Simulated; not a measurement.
**What DFT gives for K2TeCl6**

```
Te K Cl
1.0
     0.00000    7.14083    0.00000
     7.14083    0.00000    0.00000
     3.57041    3.57041   -5.04937
Te K Cl
1 2 6
Direct
  0.00000 0.00000 0.00000
  0.25000 0.75000 0.50000
  0.75000 0.25000 0.50000
  0.25000 0.25000 0.50000
  0.75000 0.75000 0.50000
  0.25100 0.25100 0.00000
  0.25100 0.74900 0.00000
  0.74900 0.74900 0.00000
  0.74900 0.25100 0.00000
```

Level: PBE, no spin polarisation; 420 eV; 5×5×5 Γ-centred mesh; cold occupations (width 0.064 eV); the program, fixed geometry.

What do density and ELF say about some of the short contacts?

Te–Cl at 2.52 Å: least valence density 0.50 e/Å³ and ELF 0.48 there. K–Cl at 3.57 Å: least valence density 0.03 e/Å³ and ELF 0.01 there, so no covalent bond. These are pseudo-fields; inside the PAW spheres they differ from the all-electron ones.

Metal or insulator? Give the gap.

The gap is 2.46 eV, indirect (the least direct gap found is 2.73 eV).

Is the cell too large or too small?

The pressure is 1.7 GPa (compression positive), so with the atoms held at these fractions the cell would first expand.

Which atom feels the largest force, and which way?

The largest is on Cl4 (and as large on other atoms): 0.24 eV/Å, components (0.00, 0.00, 0.24). It makes 180° with the line to a nearest neighbour, Te1 at 2.52 Å, pointing away from it.

How is the charge shared?

Bader charges in e: K +0.89, Te +1.76, Cl -0.59. In the mean Te gives up most and Cl takes most.

Origin: a database entry at a rescaled volume. Caveats: no spin-orbit coupling, which can shift this gap by tenths of an eV.

Time and hardware: the run behind this (9 atoms in its input) took 87 s on one thread (processor not recorded). Command: `dft run input.yaml --threads 1 --pin off --max-ram 2560MiB --backend cpu --events-out ev --progress --plain --runs-dir out`. The program was a development build.
